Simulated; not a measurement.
# K3NbHOF7: checks on the settings of a gradient run, part 2 of 2

More tests of how the quadrupolar parameters of K3NbHOF7 respond to changes of cell, atoms or settings. The cell is a COD entry. Its positions were relaxed in an earlier run. Planned: a check of ecutwfc with xc_grid; a check of algorithm with grid.

DFT, PBE, plane-wave PAW, default files, scalar-relativistic, as far as a step names no other. The steps go on from the part before.

## 3. Trying other settings (scf.algorithm = direct_min, kpoints.mp_grid.grid = [2, 2, 2])

Contents of input.yaml:

```yaml
crystal:
  lattice:
    - [4.42, -7.025, 0.0]
    - [4.42, 7.025, 0.0]
    - [-0.4086323608, 0.0, 6.8177649999]
  atoms:
    - { symbol: K, position: [0.8736191468, 0.6730759417, 0.7794118298] }
    - { symbol: K, position: [0.3269240583, 0.1263808532, 0.7205881702] }
    - { symbol: K, position: [0.1263808532, 0.3269240583, 0.2205881702] }
    - { symbol: K, position: [0.6730759417, 0.8736191468, 0.2794118298] }
    - { symbol: K, position: [0.6555439873, 0.3444560127, 0.25] }
    - { symbol: K, position: [0.3444560127, 0.6555439873, 0.75] }
    - { symbol: Nb, position: [0.1670160025, 0.8329839975, 0.25] }
    - { symbol: Nb, position: [0.8329839975, 0.1670160025, 0.75] }
    - { symbol: H, position: [0.5, 0.5, 0.0] }
    - { symbol: H, position: [0.5, 0.5, 0.5] }
    - { symbol: O, position: [0.0420796402, 0.9579203598, 0.25] }
    - { symbol: O, position: [0.9579203598, 0.0420796402, 0.75] }
    - { symbol: F, position: [0.6435779065, 0.6030022767, 0.4793517357] }
    - { symbol: F, position: [0.3969977233, 0.3564220935, 0.0206482643] }
    - { symbol: F, position: [0.3564220935, 0.3969977233, 0.5206482643] }
    - { symbol: F, position: [0.6030022767, 0.6435779065, 0.9793517357] }
    - { symbol: F, position: [0.3163120753, 0.6836879247, 0.25] }
    - { symbol: F, position: [0.6836879247, 0.3163120753, 0.75] }
    - { symbol: F, position: [0.1418102808, 0.7763730593, 0.5301520366] }
    - { symbol: F, position: [0.2236269407, 0.8581897192, 0.9698479634] }
    - { symbol: F, position: [0.8581897192, 0.2236269407, 0.4698479634] }
    - { symbol: F, position: [0.7763730593, 0.1418102808, 0.0301520366] }
    - { symbol: F, position: [0.966763423, 0.5993237892, 0.1754987096] }
    - { symbol: F, position: [0.4006762108, 0.033236577, 0.3245012904] }
    - { symbol: F, position: [0.033236577, 0.4006762108, 0.8245012904] }
    - { symbol: F, position: [0.5993237892, 0.966763423, 0.6754987096] }
kpoints:
  mp_grid: { grid: [2, 2, 2] }
scf:
  occupations: { method: fermi_dirac, width: 0.02 }
  algorithm: direct_min
hamiltonian:
  xc: pbe
  pseudopotentials: { kind: paw }
output:
  forces: true
  stress: true
  populations: true
  efg:
    quadrupole_moments_barn: { K: 0.0603, Nb: -0.32, H: 0.00285783, O: -0.02558 }
    contact_densities: true
```

On the command line:

```
$ dft run input.yaml --threads 4 --pin off --max-ram 8192MiB --backend cpu --events-out ev --progress --plain --runs-dir out
```

What it wrote:

```text
Warning: RAYON_NUM_THREADS=4 ignored (pool sized by the plan → 4); use --threads N
Nb: output.efg is read without spin–orbit coupling, which moves field gradients at and beside such atoms by some per cent and up to a factor of two; PAW files take it under magnetization.noncollinear and magnetization.spin_orbit
Engine: dft, x86_64-unknown-linux-gnu
Pseudopotentials: kind: paw
Pseudopotential: K, paw, valence charge 9, recommended cutoff 420 eV (normal), K.paw
Pseudopotential: Nb, paw, valence charge 13, recommended cutoff 420 eV (normal), Nb.paw
Pseudopotential: H, paw, valence charge 1, recommended cutoff 420 eV (normal), H.paw
Pseudopotential: O, paw, valence charge 6, recommended cutoff 420 eV (normal), O.paw
Pseudopotential: F, paw, valence charge 7, recommended cutoff 420 eV (normal), F.paw
Functional definition: PBE
  parameter kappa = 0.804
  parameter beta = 0.06672455060314922
  exchange = pbe_x(kappa = kappa, mu = beta*pi^2/3)
  correlation = pbe_c(beta = beta)
Crystal: 26 atoms, lattice volume = 423.390 Å³
Basis set: ecut = 420 eV, 8253 PW (Γ), exchange–correlation on 120×120×96 points (8 copies of the dense FFT grid, shifted against one another)
Bands: 122, of which v1, the nominal top of the filled ones, is band 96 counted from 1 (95 counted from 0)
Symmetry: 4 space group operations
Space group: C2/c (ITA 15), of the structure as read, at distance tolerance 7.5e-5 Å
k-points: 6 of 8
Non-local potential: K, projectors of the file, l = 0: 3, l = 1: 2, l = 2: 2
Non-local potential: Nb, projectors of the file, l = 0: 3, l = 1: 2, l = 2: 2, l = 3: 1
Non-local potential: H, projectors of the file, l = 0: 2, l = 1: 1
Non-local potential: O, projectors of the file, l = 0: 2, l = 1: 2, l = 2: 1
Non-local potential: F, projectors of the file, l = 0: 2, l = 1: 2, l = 2: 1
PAW form: soft (Blöchl's): semilocal exchange-correlation on the pseudo side does not see the compensation charge
PAW one-centre angular grid: K, 110 points (default); XC on 64 Gauss nodes
PAW one-centre angular grid: Nb, 590 points (default); XC on 64 Gauss nodes
PAW one-centre angular grid: H, 110 points (default); XC on 64 Gauss nodes
PAW one-centre angular grid: O, 110 points (default); XC on 64 Gauss nodes
PAW one-centre angular grid: F, 110 points (default); XC on 64 Gauss nodes
Initial density: superposition of atomic densities (neutral atoms: chi_scale 0, normalization atom), corrected by the library's trained network
Initial wavefunctions: pseudopotential atomic-orbital guess
Functional: x = pbe(κ = 0.804, μ = 0.2195149727645171), c = pbe(β = 0.06672455060314922)
SCF iter   1: F=—  HF=-30843.994922 eV  |F-HF|=—  |Δ(HF+E_count)|=         —  Δρ=2.18e-3  dr2=2.78e-2  ethr=1.77e-3  ⟨swp⟩=18.0  Hψ=3884  notcnv=0
preconditioner: auto → Resta (q_TF=auto, 2.391 Å⁻¹)  ε∞=3.0  [insulator: Δε(μ)=4.414 eV  Ē_g=17.009 eV  σ=0.020 eV  W_gap=1.00  n_scr=92 (ndim 8)  ℏωp=23.9 eV  f_vac=0.188  D(μ)=0.00/eV (n_scr^D=0)  ε∞_Penn≈3.0]
SCF iter   2: F=—  HF=-30843.996724 eV  |F-HF|=—  |Δ(HF+E_count)|=   1.80e-3  Δρ=2.09e-3  dr2=1.38e-2  ethr=1.45e-5  ⟨swp⟩=8.5  Hψ=2552  notcnv=0  defer=4
SCF iter   3: F=—  HF=-30843.993234 eV  |F-HF|=—  |Δ(HF+E_count)|=   3.49e-3  Δρ=9.40e-4  dr2=3.42e-3  ethr=7.17e-6  ⟨swp⟩=8.0  Hψ=1916  notcnv=0  defer=7
iter 4 solved again at ethr=1.61e-8 eV; its pass at ethr=1.78e-6 eV (dr2=3.10e-5 eV) is discarded
SCF iter   4: F=—  HF=-30843.992501 eV  |F-HF|=—  |Δ(HF+E_count)|=   7.33e-4  Δρ=8.02e-5  dr2=4.12e-5  ethr=1.61e-8  ⟨swp⟩=4.2  Hψ=3179  notcnv=0  defer=2
eigensolver tolerance schedule calibrated: the retry pair's looser diagonalisation under-reported the residual by θ = 0.25 (0.12/decade); ethr = c·dr2/N_el runs at the constant in force after the calibration composes with the one it found (an armed cap, an earlier calibration), c = 6.8e-2
SCF iter   5: F=—  HF=-30843.992490 eV  |F-HF|=—  |Δ(HF+E_count)|=   1.15e-5  Δρ=1.51e-5  dr2=5.86e-7  ethr=1.46e-8  ⟨swp⟩=3.2  Hψ=1351  notcnv=0  defer=2
SCF iter   6: F=-30843.992489 eV  HF=-30843.992489 eV  |F-HF|=1.53e-8  |Δ(HF+E_count)|=   9.12e-8  Δρ=2.95e-6  dr2=1.86e-8  ethr=2.07e-10  ⟨swp⟩=4.0  Hψ=1820  notcnv=0
SCF 1 converged in 6 iterations: F = -30843.992489 eV  dr2 = 1.86e-8
  Residual-converged pass: ⟨swp⟩=3.0  Hψ=1620  notcnv=0  max |occ|·‖R‖ = 5.5e-6 eV (tolerance 6.7e-6 eV)  dr2=1.90e-8  dr2_onsite=2.13e-9  max |Δocc| = 0.0e0
SCF converged after 6 iterations
Stability not checked: this state was not tested for a lower state beside it, because a direct minimisation reached the state, and no test of it is asked (direct_minimisation; see scf.lower_state_search)
Free energy (F): -30843.992489 eV
Harris-Foulkes:  -30843.992489 eV  (|F-HF|=1.53e-8)
Internal energy: -30843.992489 eV  (E = F + TS)
E sigma→0 (E₀):  -30843.992489 eV
Fermi energy:    3.542677 eV
--- Per-component energies (eV) ---
  E_band       = -1797.339558
  E_kinetic    = 5582.544426
  E_local      = -16541.152316  (includes V_loc(G=0)·N_el)
  E_nonlocal   = 1429.964483
  E_hartree    = 6087.224210
  E_xc         = -2449.327316
  E_vxc        = -3063.597764  (∫ρ·V_xc dr)
  E_paw        = -13957.418835  (= ΣΔE_a)
  E_vpaw       = -1379.577335  (= ΣTr[D̂ρ^β])
  E_aug_tail   = 0.031992  (compensation charges beyond the density's cutoff)
  E_ewald      = -10995.859134
  E_smearing   = -0.000000  (= −TS)
  E_closure    = 0.000000  (closes the sum)
  Σ components = -30843.992489   (vs F -30843.992489, Δ=0.00e0)
--- Forces (eV/Å), atoms counted from 1 ---
  atom   1  K      0.00121049     0.00021627    -0.00022898
  atom   2  K     -0.00121049     0.00021627     0.00022898
  atom   3  K     -0.00121049    -0.00021627     0.00022898
  atom   4  K      0.00121049    -0.00021627    -0.00022898
  atom   5  K     -0.00000000    -0.00049921     0.00000000
  atom   6  K      0.00000000     0.00049921     0.00000000
  atom   7  Nb    -0.00000000     0.00972116     0.00000000
  atom   8  Nb     0.00000000    -0.00972116     0.00000000
  atom   9  H      0.00000000     0.00000000    -0.00000000
  atom  10  H      0.00000000     0.00000000    -0.00000000
  atom  11  O     -0.00000000    -0.00687118     0.00000000
  atom  12  O      0.00000000     0.00687118     0.00000000
  atom  13  F     -0.00083809     0.00047252     0.00012830
  atom  14  F      0.00083809     0.00047252    -0.00012830
  atom  15  F      0.00083809    -0.00047252    -0.00012830
  atom  16  F     -0.00083809    -0.00047252     0.00012830
  atom  17  F      0.00000000    -0.00017150     0.00000000
  atom  18  F     -0.00000000     0.00017150     0.00000000
  atom  19  F     -0.00053223    -0.00169858    -0.00242063
  atom  20  F      0.00053223    -0.00169858     0.00242063
  atom  21  F      0.00053223     0.00169858     0.00242063
  atom  22  F     -0.00053223     0.00169858    -0.00242063
  atom  23  F     -0.00081104    -0.00111761     0.00032205
  atom  24  F      0.00081104    -0.00111761    -0.00032205
  atom  25  F      0.00081104     0.00111761    -0.00032205
  atom  26  F     -0.00081104     0.00111761     0.00032205
  max |Σ_I F_I| component: 2.17e-19 eV/Å
--- Stress (GPa, compression-positive) ---
        1.507844       0.000000      -0.083716
        0.000000       1.447790       0.000000
       -0.083716       0.000000       1.672519
  P = ⅓ Tr σ = 1.5427 GPa (15.427 kbar)
--- PAW observables at the nuclei: V_zz in 10²¹ V/m², potentials from the cell's mean, atoms counted from 1 ---
  atom   1  K  V_zz =    -1.336992   η = 0.0819   by run symmetry: allowed   C_q = -1.9494 MHz
            electrostatic potential = -2064.114756 V   contact ρ = 34766.457704 e/Å³
  atom   2  K  V_zz =    -1.336992   η = 0.0819   by run symmetry: allowed   C_q = -1.9494 MHz
            electrostatic potential = -2064.114756 V   contact ρ = 34766.457704 e/Å³
  atom   3  K  V_zz =    -1.336992   η = 0.0819   by run symmetry: allowed   C_q = -1.9494 MHz
            electrostatic potential = -2064.114756 V   contact ρ = 34766.457704 e/Å³
  atom   4  K  V_zz =    -1.336992   η = 0.0819   by run symmetry: allowed   C_q = -1.9494 MHz
            electrostatic potential = -2064.114756 V   contact ρ = 34766.457704 e/Å³
  atom   5  K  V_zz =    +1.195482   η = 0.5205   by run symmetry: allowed   C_q = +1.7431 MHz
            electrostatic potential = -2063.889303 V   contact ρ = 34766.406871 e/Å³
  atom   6  K  V_zz =    +1.195482   η = 0.5205   by run symmetry: allowed   C_q = +1.7431 MHz
            electrostatic potential = -2063.889303 V   contact ρ = 34766.406871 e/Å³
  atom   7  Nb V_zz =   -15.647771   η = 0.1431   by run symmetry: allowed   C_q = +121.0757 MHz
            electrostatic potential = -6127.077102 V   contact ρ = 540930.511739 e/Å³
  atom   8  Nb V_zz =   -15.647771   η = 0.1431   by run symmetry: allowed   C_q = +121.0757 MHz
            electrostatic potential = -6127.077102 V   contact ρ = 540930.511739 e/Å³
  atom   9  H  V_zz =    +0.846393   η = 0.1866   by run symmetry: allowed   C_q = +0.0585 MHz
            electrostatic potential = -35.286951 V   contact ρ = 2.169429 e/Å³
  atom  10  H  V_zz =    +0.846393   η = 0.1866   by run symmetry: allowed   C_q = +0.0585 MHz
            electrostatic potential = -35.286951 V   contact ρ = 2.169429 e/Å³
  atom  11  O  V_zz =    -5.312926   η = 0.0484   by run symmetry: allowed   C_q = +3.2862 MHz
            electrostatic potential = -618.893152 V   contact ρ = 2160.043259 e/Å³
  atom  12  O  V_zz =    -5.312926   η = 0.0484   by run symmetry: allowed   C_q = +3.2862 MHz
            electrostatic potential = -618.893152 V   contact ρ = 2160.043259 e/Å³
  atom  13  F  V_zz =   +10.432794   η = 0.0959   by run symmetry: allowed
            electrostatic potential = -735.384727 V   contact ρ = 3126.800378 e/Å³
  atom  14  F  V_zz =   +10.432794   η = 0.0959   by run symmetry: allowed
            electrostatic potential = -735.384727 V   contact ρ = 3126.800378 e/Å³
  atom  15  F  V_zz =   +10.432794   η = 0.0959   by run symmetry: allowed
            electrostatic potential = -735.384727 V   contact ρ = 3126.800378 e/Å³
  atom  16  F  V_zz =   +10.432794   η = 0.0959   by run symmetry: allowed
            electrostatic potential = -735.384727 V   contact ρ = 3126.800378 e/Å³
  atom  17  F  V_zz =    +2.372226   η = 0.0540   by run symmetry: allowed
            electrostatic potential = -735.822444 V   contact ρ = 3127.343659 e/Å³
  atom  18  F  V_zz =    +2.372226   η = 0.0540   by run symmetry: allowed
            electrostatic potential = -735.822444 V   contact ρ = 3127.343659 e/Å³
  atom  19  F  V_zz =    +5.047761   η = 0.7454   by run symmetry: allowed
            electrostatic potential = -734.524738 V   contact ρ = 3127.511154 e/Å³
  atom  20  F  V_zz =    +5.047761   η = 0.7454   by run symmetry: allowed
            electrostatic potential = -734.524738 V   contact ρ = 3127.511154 e/Å³
  atom  21  F  V_zz =    +5.047761   η = 0.7454   by run symmetry: allowed
            electrostatic potential = -734.524738 V   contact ρ = 3127.511154 e/Å³
  atom  22  F  V_zz =    +5.047761   η = 0.7454   by run symmetry: allowed
            electrostatic potential = -734.524738 V   contact ρ = 3127.511154 e/Å³
  atom  23  F  V_zz =    +4.887957   η = 0.8125   by run symmetry: allowed
            electrostatic potential = -734.566642 V   contact ρ = 3127.654598 e/Å³
  atom  24  F  V_zz =    +4.887957   η = 0.8125   by run symmetry: allowed
            electrostatic potential = -734.566642 V   contact ρ = 3127.654598 e/Å³
  atom  25  F  V_zz =    +4.887957   η = 0.8125   by run symmetry: allowed
            electrostatic potential = -734.566642 V   contact ρ = 3127.654598 e/Å³
  atom  26  F  V_zz =    +4.887957   η = 0.8125   by run symmetry: allowed
            electrostatic potential = -734.566642 V   contact ρ = 3127.654598 e/Å³
--- Band table (eV; the first three rows and the last of 6) ---
  k-point 0: bands = ["-52.5090", "-52.5090", "-28.8651", "-28.8644", "-28.8340", "-28.8339", "-28.7669", "-28.7666", "-24.9115", "-24.9079", "-24.6791", "-24.6700", "-24.6686", "-24.6609", "-19.7493", "-19.7341", "-19.6803", "-19.6624", "-19.6503", "-19.6394", "-19.1353", "-19.1326", "-19.1082", "-19.0633", "-18.4991", "-18.4825", "-18.2003", "-18.2002", "-13.0574", "-13.0065", "-8.4760", "-8.4676", "-8.4466", "-8.4278", "-8.4103", "-8.4100", "-8.2322", "-8.2256", "-8.2201", "-8.2086", "-8.2071", "-8.2045", "-8.1946", "-8.1928", "-8.1444", "-8.1425", "-8.1374", "-8.1123", "-3.7725", "-3.7313", "-2.8296", "-2.7838", "-2.4682", "-2.4231", "-2.1190", "-1.9277", "-1.7483", "-1.7295", "-1.7075", "-1.6191", "-1.3431", "-1.2197", "-1.1075", "-1.0085", "-0.9597", "-0.8616", "-0.7309", "-0.7275", "-0.6473", "-0.5825", "-0.5586", "-0.5471", "-0.4827", "-0.4486", "-0.3755", "-0.2461", "-0.2023", "-0.1981", "-0.0750", "0.0649", "0.2798", "0.2808", "0.2829", "0.3614", "0.4211", "0.5620", "0.6227", "0.6304", "0.7131", "0.7186", "0.9973", "1.0894", "1.1114", "1.2411", "1.2868", "1.3571", "5.7489", "5.7814", "6.8150", "6.8752", "6.9204", "7.0148", "7.8354", "8.9428", "9.1905", "9.8206", "10.3134", "10.5235", "10.8434", "10.8674", "10.9320", "11.1253", "11.4132", "11.4360", "11.5487", "11.6526", "11.6595", "11.7276", "11.8391", "12.0997", "12.1874", "12.2149"]
  k-point 1: bands = ["-52.5090", "-52.5090", "-28.8648", "-28.8648", "-28.8343", "-28.8343", "-28.7668", "-28.7668", "-24.9092", "-24.9092", "-24.6742", "-24.6742", "-24.6648", "-24.6648", "-19.7094", "-19.7094", "-19.6616", "-19.6616", "-19.6486", "-19.6486", "-19.1789", "-19.1789", "-19.0855", "-19.0855", "-18.4907", "-18.4907", "-18.2003", "-18.2003", "-13.0321", "-13.0321", "-8.4603", "-8.4603", "-8.4385", "-8.4385", "-8.4089", "-8.4089", "-8.2228", "-8.2228", "-8.2192", "-8.2192", "-8.2013", "-8.2013", "-8.1965", "-8.1965", "-8.1374", "-8.1374", "-8.1298", "-8.1298", "-3.7538", "-3.7538", "-2.6970", "-2.6970", "-2.3351", "-2.3351", "-2.0507", "-2.0507", "-1.7579", "-1.7579", "-1.6979", "-1.6979", "-1.2482", "-1.2482", "-1.1695", "-1.1695", "-0.9811", "-0.9811", "-0.7761", "-0.7761", "-0.6294", "-0.6294", "-0.5863", "-0.5863", "-0.4554", "-0.4554", "-0.2089", "-0.2089", "-0.1461", "-0.1461", "-0.1331", "-0.1331", "0.2719", "0.2719", "0.3751", "0.3751", "0.4439", "0.4439", "0.6327", "0.6327", "0.6773", "0.6773", "1.0879", "1.0879", "1.1004", "1.1004", "1.3342", "1.3342", "5.7703", "5.7703", "6.8656", "6.8656", "6.9044", "6.9044", "8.9394", "8.9394", "9.4172", "9.4172", "10.2026", "10.2026", "10.8159", "10.8159", "11.1796", "11.1796", "11.3859", "11.3859", "11.6557", "11.6557", "11.8082", "11.8082", "12.0623", "12.0623", "12.2176", "12.2176"]
  k-point 2: bands = ["-52.5090", "-52.5090", "-28.8648", "-28.8648", "-28.8340", "-28.8340", "-28.7669", "-28.7667", "-24.9104", "-24.9078", "-24.6768", "-24.6713", "-24.6683", "-24.6625", "-19.7412", "-19.7404", "-19.6739", "-19.6682", "-19.6678", "-19.6493", "-19.1339", "-19.1338", "-19.0723", "-19.0720", "-18.4994", "-18.4825", "-18.2011", "-18.2007", "-13.0543", "-13.0039", "-8.4733", "-8.4618", "-8.4589", "-8.4343", "-8.4211", "-8.4118", "-8.2401", "-8.2196", "-8.2173", "-8.2167", "-8.2132", "-8.1987", "-8.1958", "-8.1892", "-8.1771", "-8.1597", "-8.1131", "-8.0998", "-3.7770", "-3.7319", "-2.7655", "-2.7647", "-2.3740", "-2.3685", "-2.0352", "-2.0330", "-1.7425", "-1.7249", "-1.6959", "-1.6284", "-1.3209", "-1.2230", "-1.0845", "-1.0671", "-0.9314", "-0.9042", "-0.7689", "-0.7334", "-0.6461", "-0.6343", "-0.6032", "-0.5636", "-0.4622", "-0.4499", "-0.3679", "-0.2218", "-0.1925", "-0.1518", "-0.0951", "0.0631", "0.2720", "0.2809", "0.3014", "0.3709", "0.4173", "0.5578", "0.5879", "0.6104", "0.6955", "0.6995", "1.0038", "1.0449", "1.0891", "1.2407", "1.2750", "1.3075", "5.7709", "5.7773", "6.8212", "6.8749", "6.9246", "7.0139", "8.7591", "8.7635", "9.2229", "9.2448", "9.7809", "10.3647", "10.6448", "10.9561", "11.1692", "11.2373", "11.4540", "11.4754", "11.6453", "11.7207", "11.8366", "12.0100", "12.0618", "12.0808", "12.1991", "12.2580"]
  k-point 5: bands = ["-52.5090", "-52.5090", "-28.8648", "-28.8648", "-28.8343", "-28.8343", "-28.7668", "-28.7668", "-24.9088", "-24.9088", "-24.6745", "-24.6745", "-24.6648", "-24.6648", "-19.7089", "-19.7089", "-19.6634", "-19.6634", "-19.6471", "-19.6471", "-19.1792", "-19.1792", "-19.0852", "-19.0852", "-18.4910", "-18.4910", "-18.2017", "-18.2017", "-13.0263", "-13.0263", "-8.4544", "-8.4544", "-8.4358", "-8.4358", "-8.4119", "-8.4119", "-8.2298", "-8.2298", "-8.2198", "-8.2198", "-8.2054", "-8.2054", "-8.1932", "-8.1932", "-8.1502", "-8.1502", "-8.1300", "-8.1300", "-3.7551", "-3.7551", "-2.6979", "-2.6979", "-2.3296", "-2.3296", "-2.0384", "-2.0384", "-1.7478", "-1.7478", "-1.6576", "-1.6576", "-1.2492", "-1.2492", "-1.1614", "-1.1614", "-0.9805", "-0.9805", "-0.7467", "-0.7467", "-0.6345", "-0.6345", "-0.5792", "-0.5792", "-0.4597", "-0.4597", "-0.2127", "-0.2127", "-0.1587", "-0.1587", "-0.1260", "-0.1260", "0.2716", "0.2716", "0.3920", "0.3920", "0.4169", "0.4169", "0.5919", "0.5919", "0.6960", "0.6960", "1.0672", "1.0672", "1.0911", "1.0911", "1.2559", "1.2559", "5.7699", "5.7699", "6.8740", "6.8740", "6.9412", "6.9412", "9.2125", "9.2125", "9.5942", "9.5942", "10.0409", "10.0409", "10.7824", "10.7824", "11.0175", "11.0175", "11.2083", "11.2083", "11.6204", "11.6204", "11.9097", "11.9097", "11.9990", "11.9990", "12.1957", "12.1957"]
--- Löwdin populations: 26 sites ---
  site symbol       q [e]
     0      K      8.1605
     1      K      8.1605
     2      K      8.1605
     3      K      8.1605
     4      K      8.1484
     5      K      8.1484
     6     Nb     11.2344
     7     Nb     11.2344
     8      H      0.5793
     9      H      0.5793
    10      O      6.5466
    11      O      6.5466
    12      F      7.5932
    13      F      7.5932
    14      F      7.5932
    15      F      7.5932
    16      F      7.6003
    17      F      7.6003
    18      F      7.5064
    19      F      7.5064
    20      F      7.5064
    21      F      7.5064
    22      F      7.4929
    23      F      7.4929
    24      F      7.4929
    25      F      7.4929
  spilling = 0.004013 (of n_electrons = 192.000000)
```

Wall time 36 s (4 threads of Intel Xeon at 2.70GHz, shared host); peak memory 1.9 GiB.

State: gap on the mesh 4.39 eV, largest force 0.010 eV/Å, pressure 1.5 GPa.

Against step 1 (V_zz in 10²¹ V/m²):

```
site          atoms  V_zz, PBE relaxed  V_zz, new settings  η, PBE relaxed  η, new settings
  K1     1, 2, 3, …              -1.34               -1.34            0.08             0.08
  K5           5, 6               1.20                1.20            0.52             0.52
  Nb           7, 8             -15.65              -15.65            0.14             0.14
   H          9, 10               0.85                0.85            0.19             0.19
   O         11, 12              -5.31               -5.31            0.05             0.05
 F13  13, 14, 15, …              10.43               10.43            0.10             0.10
 F17         17, 18               2.37                2.37            0.05             0.05
 F19  19, 20, 21, …               5.06                5.05            0.74             0.75
 F23  23, 24, 25, …               4.89                4.89            0.81             0.81
```

The sizes of the gradients above 0.15 moved by 0.0 % in the median, 0.2 % at the site that moves most (small gradients counted from 0.15; F19, 5.056 to 5.048). The free energy moved by +0.1 meV/atom. These settings are under the usual standard, though here the error is small.

## 4. Outcome

The summary covers parts 1 to 2.

| quantity | value |
| --- | --- |
| state (step 1) | gap on the mesh 4.39 eV, largest force 0.009 eV/Å, pressure 1.5 GPa |
| V_zz by site, step 1 (10²¹ V/m²) | Nb -15.65, F13 10.43, O -5.31, K1 -1.34, H 0.85 (the largest of each element) |
| largest C_Q in size, step 1 | 121 MHz, ⁹³Nb at Nb |
| step 2 (basis.ecutwfc = 400 eV, basis.xc_grid = 4) against step 1 | 0.2 % in the median, 2.8 % at the site that moves most (small gradients counted from 0.15; H, 0.85 to 0.87) |
| step 3 (scf.algorithm = direct_min, kpoints.mp_grid.grid = [2, 2, 2]) against step 1 | 0.0 % in the median, 0.2 % at the site that moves most (small gradients counted from 0.15; F19, 5.056 to 5.048); coarse settings |

What this shows: Site Nb (1 O at 1.76 Å, 5 F at 1.97–2.10 Å) carries the largest gradient. The program warns that gradients near heavy atoms lack spin–orbit coupling.

These are semilocal Kohn-Sham gaps, which aren't the measured quantity. Such gaps usually fall short of the measured ones.
